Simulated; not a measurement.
Runs of the program on LaBi. Symmetry: Fm-3m, No. 225, cubic system. Conventional cell: a = 6.565 Å, b = 6.565 Å, c = 6.565 Å, α = 90.00°, β = 90.00°, γ = 90.00°. Bi (site symmetry m-3m) is surrounded by 6 La at 3.28 Å. La (site symmetry m-3m) is surrounded by 6 Bi at 3.28 Å.

```csv
task,level,cell,smearing,points for each segment of the path,gap on the mesh (eV),pressure (GPa),relaxed volume (Å³/atom)
single point,PBE,as given,gaussian 0.018 eV,-,none,2.3,-
single point,PBE,as given,gaussian 0.019 eV,-,none,2.3,-
relaxation of cell and atoms,PBE+D3(BJ),relaxed,fermi-dirac 0.05 eV,-,-,0.0,(a)
band structure,RPBE,as given,fermi-dirac 0.05 eV,14,none,3.7,-
relaxation of cell and atoms,revPBE,relaxed,fermi-dirac 0.05 eV,-,-,0.0,37.75
```

Alike in all rows: potentials or basis built-in PAW; no spin polarisation; k mesh 7 × 7 × 7; cutoff (eV) 420.

Fill in the values left out.

(a) 35.52.

Caveats: spin-orbit coupling is left out, which moves the levels of the heavy elements; the plane-wave basis is chosen anew once the cell has moved, so the energies of steps on either side of that aren't comparable (some runs); the PAW data sets come from PBE, with cores solved anew for the run's functional, which leaves a small shift of forces and pressure (some runs).

A k mesh can miss the band edges, and the runs leave out spin-orbit coupling on Bi, La.

A gap of «none» marks a metal or a gap under the smearing width.

Wall-clock times with 2 atoms in the input: PBE single point (2 runs), 1.1 to 1.4 s each; PBE+D3(BJ) cell relaxation, 3 s; RPBE band structure, 3.5 s; revPBE cell relaxation, 5.2 s. They ran on 2 threads of Arm Neoverse V1 or Arm Neoverse V2. Each time covers all that its run computed. The hosts were shared, so the times are rough. The program was a development build.
